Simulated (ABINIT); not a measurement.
Input of an ABINIT 10.8.3 (patched build) run:

File run.abi:

```
pp_dirpath "./"
pseudos "In.GGA_PBE-JTH.xml, P.GGA_PBE-JTH.xml"

acell 7.8765875919 7.8765875918 12.9257079275
rprim
     1.0000000000     0.0000000000     0.0000000000
    -0.5000000000     0.8660254038     0.0000000000
     0.0000000000     0.0000000000     1.0000000000
ntypat 2
znucl 49 15
natom 4
typat 1 1 2 2
xred
     0.3333333333     0.6666666667     0.0001962500
     0.6666666667     0.3333333333     0.5001962500
     0.3333333333     0.6666666667     0.3748047500
     0.6666666667     0.3333333333     0.8748047500

ecut 26.0
pawecutdg 48.0
pawxcdev 0

kptopt 1
ngkpt 7 7 4
nshiftk 1
shiftk 0.0 0.0 0.0

ixc -120135

nband 22
occopt 3
tsmear 0.05 eV

nstep 100
tolvrs 1.0e-9

iomode 3
prtwf 0
prtden 0
prteig 0
prtebands 0
prtvol 2
```

Potentials or basis: JTH PAW PBE v2.0.

Launch:

```bash
$ abinit run.abi > log 2>&1
```

Question: Predict the pressure.

Answer: -0.9 GPa.

Question: Predict the band gap on the k mesh.

Answer: 0.63 eV, direct.

Question: Estimate the largest force.

Answer: 0.005 eV/Å.

Forces on the atoms (eV/Å):
```
In   0.000  0.000 -0.005
In   0.000  0.000 -0.005
P    0.000  0.000  0.005
P    0.000  0.000  0.005
```

Caveat: the PAW data sets were made with another functional, which shifts forces and pressure a little; spin-orbit coupling is left out, which moves the levels of the heavy elements.

The AM05 single point behind this (4 atoms in its input) took 1.7 min of wall time on one thread of Arm Neoverse V1. The host was shared with other jobs.
